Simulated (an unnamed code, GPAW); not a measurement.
## A script for CaAlSiH (PBE in single-zeta orbitals)

These are simulated results from GPAW 26.7.0, not measurements. The cell began as a database structure and was relaxed with r2SCAN in plane waves (unnamed code). It may be hypothetical. All runs are without spin polarisation.

The symmetry is P3m1 (No. 156, trigonal); a = 4.128 Å, c = 4.724 Å in the conventional setting, 17.43 Å³ an atom. Ca has 3 H at 2.42 Å and 6 Si at 3.14–3.58 Å; Al has 1 H at 1.73 Å and 3 Si at 2.44 Å; Si has 3 Al at 2.44 Å and 6 Ca at 3.14–3.58 Å; H has 1 Al at 1.73 Å and 3 Ca at 2.42 Å.

The basis is minimal: single zeta, one radial function for each shell that the log's basis lists. It describes the filled bands fairly and the empty ones poorly.

The script, run.py:

```python
import json
from ase import Atoms
from gpaw import GPAW, PW, FermiDirac

atoms = Atoms(['Ca', 'Al', 'Si', 'H'],
              cell=[[4.12784635, 0.0, 0.0], [-2.06392318, 3.57481981, 0.0], [0.0, 0.0, 4.7241714]],
              scaled_positions=[[0.0, 0.0, 0.997935676], [0.666666667, 0.333333333, 0.455683395], [0.333333333, 0.666666667, 0.56420941], [0.666666667, 0.333333333, 0.088871519]],
              pbc=True)
calc = GPAW(mode='lcao', basis='sz(dzp)', h=0.2, xc='PBE', kpts={'size': (6, 6, 4), 'gamma': True},
            occupations=FermiDirac(0.02), maxiter=100, legacy_gpaw=True, txt='gpaw.txt')
atoms.calc = calc
res = {'energy': atoms.get_potential_energy(force_consistent=True)}
res['electrons'] = calc.get_number_of_electrons()
res['k'] = calc.get_ibz_k_points().tolist()
res['levels'] = [calc.get_eigenvalues(kpt=i).tolist() for i in range(len(res['k']))]
points = [[0.0, 0.0, 0.0], [0.5, 0.0, 0.0], [0.333333, 0.333333, 0.0], [0.0, 0.0, 0.5], [0.5, 0.0, 0.5], [0.333333, 0.333333, 0.5], [0.0, 0.455729, 0.158854]]
bands = calc.fixed_density(kpts=points, symmetry='off', txt='bands.txt')
res['points'] = [bands.get_eigenvalues(kpt=i).tolist() for i in range(len(points))]
json.dump(res, open('results.json', 'w'))
print('free energy (eV):', round(res['energy'], 5))
```

Command: `python run.py`.

The log gpaw.txt, trimmed of paths, versions and times, then the last line on the terminal. An iter line gives the energy in eV and the logarithms of the changes of orbitals (plane waves alone) and density (c: converged):

```
___ ___ ___ _ _ _
 |   |   |_  | | | |

 | | | | | . | | | |

 |__ |  _|___|_____|  26.7.0
 |___|_|

Input parameters:
  basis: sz(dzp)
  h: 0.2
  kpts: {gamma: True,
         size: (6, 6, 4)}
  maxiter: 100
  mode: lcao
  occupations: {fixmagmom: False,
                name: fermi-dirac,
                width: 0.02}
  xc: PBE

System changes: positions, numbers, cell, pbc, initial_charges, initial_magmoms

Initialize ...

species:
  Ca:
    name:    Calcium
    Z:       20.0
    valence: 10
    core:    10
    charge:  0.0  # [|e|]
    compensation charges:
      type: gauss
      rc: 0.37  # [Å]
      lmax: 2
    cutoffs:
      filter: 2.10  # [Å]
      core: 1.17  # [Å]
    projectors
    | kind |    occ | energy [eV] | rcut [Å] |

    |------|--------|-------------|----------|

    |   3s |  2.000 |     -47.086 |    1.175 |

    |   4s |  2.000 |      -3.766 |    1.175 |

    |   3p |  6.000 |     -28.008 |    1.154 |

    |    p |        |      -0.797 |    1.154 |

    |    d |        |       0.000 |    0.937 |

    LCAO basis set for Ca:
      Name: sz(dzp)
      Number of radial functions: 5
      Number of spherical harmonics: 13
        l=0, rc=3.8906 Bohr: 3s-sz confined orbital
        l=0, rc=10.7812 Bohr: 4s-sz confined orbital
        l=1, rc=4.4531 Bohr: 3p-sz confined orbital
        l=1, rc=13.9219 Bohr: 4p-sz confined orbital
        l=2, rc=8.8594 Bohr: 3d-sz confined orbital
      Number of RI-basis functions 0

  Al:
    name:    Aluminium
    Z:       13.0
    valence: 3
    core:    10
    charge:  0.0  # [|e|]
    compensation charges:
      type: gauss
      rc: 0.34  # [Å]
      lmax: 2
    cutoffs:
      filter: 1.91  # [Å]
      core: 2.36  # [Å]
    projectors
    | kind |    occ | energy [eV] | rcut [Å] |

    |------|--------|-------------|----------|

    |   3s |  2.000 |      -7.753 |    1.085 |

    |   3p |  1.000 |      -2.712 |    1.085 |

    |    s |        |      19.459 |    1.085 |

    |    p |        |      24.499 |    1.085 |

    |    d |        |       0.000 |    1.085 |

    LCAO basis set for Al:
      Name: sz(dzp)
      Number of radial functions: 2
      Number of spherical harmonics: 4
        l=0, rc=7.8750 Bohr: 3s-sz confined orbital
        l=1, rc=10.4219 Bohr: 3p-sz confined orbital
      Number of RI-basis functions 0

  Si:
    name:    Silicon
    Z:       14.0
    valence: 4
    core:    10
    charge:  0.0  # [|e|]
    compensation charges:
      type: gauss
      rc: 0.33  # [Å]
      lmax: 2
    cutoffs:
      filter: 1.86  # [Å]
      core: 2.06  # [Å]
    projectors
    | kind |    occ | energy [eV] | rcut [Å] |

    |------|--------|-------------|----------|

    |   3s |  2.000 |     -10.812 |    1.058 |

    |   3p |  2.000 |      -4.081 |    1.058 |

    |    s |        |      16.399 |    1.058 |

    |    p |        |      23.130 |    1.058 |

    |    d |        |       0.000 |    1.058 |

    LCAO basis set for Si:
      Name: sz(dzp)
      Number of radial functions: 2
      Number of spherical harmonics: 4
        l=0, rc=6.8594 Bohr: 3s-sz confined orbital
        l=1, rc=9.0625 Bohr: 3p-sz confined orbital
      Number of RI-basis functions 0

  H:
    name:    Hydrogen
    Z:       1.0
    valence: 1
    core:    0
    charge:  0.0  # [|e|]
    compensation charges:
      type: gauss
      rc: 0.15  # [Å]
      lmax: 2
    cutoffs:
      filter: 0.85  # [Å]
      core: 0.53  # [Å]
    projectors
    | kind |    occ | energy [eV] | rcut [Å] |

    |------|--------|-------------|----------|

    |   1s |  1.000 |      -6.494 |    0.476 |

    |    s |        |      20.717 |    0.476 |

    |    p |        |       0.000 |    0.476 |

    LCAO basis set for H:
      Name: sz(dzp)
      Number of radial functions: 1
      Number of spherical harmonics: 1
        l=0, rc=6.4219 Bohr: 1s-sz confined orbital
      Number of RI-basis functions 0

Reference energy: -33013.126910  # eV

Spin-paired calculation

Convergence criteria:
 Maximum [total energy] change in last 3 cyles: 0.0005 eV / valence electron
 Maximum integral of absolute [dens]ity change: 0.0001 electrons / valence electron
 Maximum integral of absolute [eigenst]ate change: 4e-08 eV^2 / valence electron
 Maximum number of scf [iter]ations: 100
 (Square brackets indicate name in SCF output, whereas a 'c' in
 the SCF output indicates the quantity has converged.)

Symmetries present (total): 1

  ( 1  0  0)
  ( 0  1  0)
  ( 0  0  1)

144 k-points: 6 x 6 x 4 Monkhorst-Pack grid + [1/12,1/12,1/8]
76 k-points in the irreducible part of the Brillouin zone
       k-points in crystal coordinates                weights
   0:     0.00000000    0.00000000    0.00000000          1/144
   1:     0.00000000    0.00000000    0.25000000          2/144
   2:     0.00000000    0.00000000    0.50000000          1/144
   3:     0.00000000    0.16666667   -0.25000000          2/144
   4:     0.00000000    0.16666667    0.00000000          2/144
   5:     0.00000000    0.16666667    0.25000000          2/144
   6:     0.00000000    0.16666667    0.50000000          2/144
   7:     0.00000000    0.33333333   -0.25000000          2/144
   8:     0.00000000    0.33333333    0.00000000          2/144
   9:     0.00000000    0.33333333    0.25000000          2/144
          ...
  75:     0.50000000    0.50000000    0.50000000          1/144

Wave functions: LCAO
  Diagonalizer: Serial LAPACK
  Atomic Correction: dense with blas
  Data-type: complex

Occupation numbers: Fermi-Dirac:
  width: 0.0200  # eV

Eigensolver
   LCAO using direct dense diagonalizer

Densities:
  Coarse grid: 16*16*24 grid
  Fine grid: 32*32*48 grid
  Total Charge: 0.000000

Density mixing:
  Method: separate
  Backend: msr1
  Linear mixing parameter: 0.05
  old densities: 10
  Width of damping distribution: 1.1
  Damping of long wavelength oscillations: 20

Hamiltonian:
  XC and Coulomb potentials evaluated on a 32*32*48 grid
  Using the PBE Exchange-Correlation functional
  Interpolation: tri-quintic (5. degree polynomial)
  Poisson solver: FastPoissonSolver using
    Stencil: 8*3+1=25 point O(h^6) finite-difference Laplacian
    FFT axes: [np.int64(0), np.int64(1), np.int64(2)]
    FST axes: []

XC parameters: PBE with 2 nearest neighbor stencil

Total number of cores used: 1

Number of atoms: 4
Number of atomic orbitals: 22
Number of bands in calculation: 14
Number of valence electrons: 18
Bands to converge: occupied
Positions:
   0 Ca     0.000000    0.000000    4.714419    ( 0.0000,  0.0000,  0.0000)
   1 Al     2.063923    1.191607    2.152726    ( 0.0000,  0.0000,  0.0000)
   2 Si    -0.000000    2.383213    2.665422    ( 0.0000,  0.0000,  0.0000)
   3 H      2.063923    1.191607    0.419844    ( 0.0000,  0.0000,  0.0000)

Unit cell:
           periodic     x           y           z      points  spacing
  1. axis:    yes    4.127846    0.000000    0.000000    16     0.2234
  2. axis:    yes   -2.063923    3.574820    0.000000    16     0.2234
  3. axis:    yes    0.000000    0.000000    4.724171    24     0.1968

  Lengths:   4.127846   4.127846   4.724171
  Angles:   90.000000  90.000000 120.000000

Effective grid spacing dv^(1/3) = 0.2247

iter:   1   -15.002022        c
iter:   2   -14.959043        c -1.05
iter:   3   -14.755614        c -1.08
iter:   4   -14.756594        c -1.88
iter:   5   -14.757093c       c -2.16
iter:   6   -14.757084c       c -3.50
iter:   7   -14.757083c       c -4.04c

Converged after 7 iterations.

Energy contributions relative to reference atoms: (reference = -33013.126910)

Kinetic:        +15.347249
Potential:       -9.987943
External:        +0.000000
XC:             -19.987859
Entropy (-ST):   -0.000000
Local:           -0.128530
SIC:             +0.000000
--------------------------
Free energy:    -14.757083
Extrapolated:   -14.757083

Showing only first 2 kpts
 Kpt  Band  Eigenvalues  Occupancy
  0     7      4.64332    2.00000
  0     8      4.64408    2.00000
  0     9      7.54311    0.00000
  0    10      8.85705    0.00000

  1     7      4.84943    2.00000
  1     8      4.85014    2.00000
  1     9      7.73780    0.00000
  1    10      7.73861    0.00000

Fermi level: 6.01909

Gap: 0.671 eV
Transition (v -> c):
  (s=0, k=2, n=8, [0.00, 0.00, 0.50]) -> (s=0, k=73, n=9, [0.50, 0.50, 0.00])
Direct/indirect transitions are different
Direct gap: 1.541 eV
Transition at: (s=0, k=2, n=8, [0.00, 0.00, 0.50])

free energy (eV): -14.75708
```

The gap in the log is over the mesh alone; results.json adds the listed points. PBE in single-zeta orbitals gives a gap of 0.67 eV. On the same cell, plane-wave PBE (unnamed code, 12×12×6 k points and the special points) gives a gap of 0.39 eV and r2SCAN a gap of 0.63 eV; on shared hosts these took about 13 and 33 core-seconds on the 4-atom cell. Semilocal gaps usually lie below measured ones.
